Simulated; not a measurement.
## FeI$_{2}$: frozen-core PAW against all-electron methods

```
Fe I
1.0
     4.04000    0.00000    0.00000
    -2.02000    3.49874    0.00000
     0.00000    0.00000    6.75000
Fe I
1 2
Direct
  0.00000 0.00000 0.00000
  0.33333 0.66667 0.25000
  0.66667 0.33333 0.75000
```

Atoms are numbered in the order listed.

The cell is COD entry 9009103, as deposited and not checked against the literature; nothing was relaxed. Its inner coordinates are ideal values, not refined ones.

The magnetic state is the one reached from the start moments; no search over orders was made, so it needn't be the ground state.

Spin–orbit coupling is left out, though it moves levels of the heavy atoms by tenths of an eV or more.

Levels of theory: DFT, PBE, PAW with the program's default frozen-core files, scalar-relativistic; DFT, PBE, all-electron PAW with datasets made for the crystal, scalar-relativistic; DFT, PBE, all-electron LAPW, scalar-relativistic.

For PAW: a Γ-centred 10×10×6 k mesh, Fermi–Dirac smearing of 0.03 eV, cutoff 420 eV, spin-polarised from start moments Fe1 3 μB. The crystal-made all-electron datasets (AE datasets) take a cutoff of 260 eV at this cell. LAPW targets a basis error of 1 meV/atom. The runs share mesh, smearing and spin set-up. Plane-wave (PAW) pressures include the program's estimate of the Pulay term.

Stress and pressure are positive in compression.

| method | moment of the cell (μB) | site moments (μB) | symmetry operations kept | pressure (GPa) |
| --- | --- | --- | --- | --- |
| PAW | 4.00 | Fe1 3.47, I2 0.16 | 12 | -1.20 |
| AE datasets | 4.00 | Fe1 3.48, I2 0.16 | 12 | -1.18 |
| LAPW | 4.00 | Fe1 3.51, I2 0.18 | 12 | -1.18 |

(1) Can the differences be read as the error of the PAW files?

Answers

(1) Yes, as far as these numbers show: moments and symmetry agree, so the runs reached one state, and PAW's pressure is off by -0.02 GPa.

Timing: 3 timed runs behind this (inputs of 3 atoms) needed 63 s to 2.6 min of wall time each, on one thread (processor not recorded). The program was a development build.
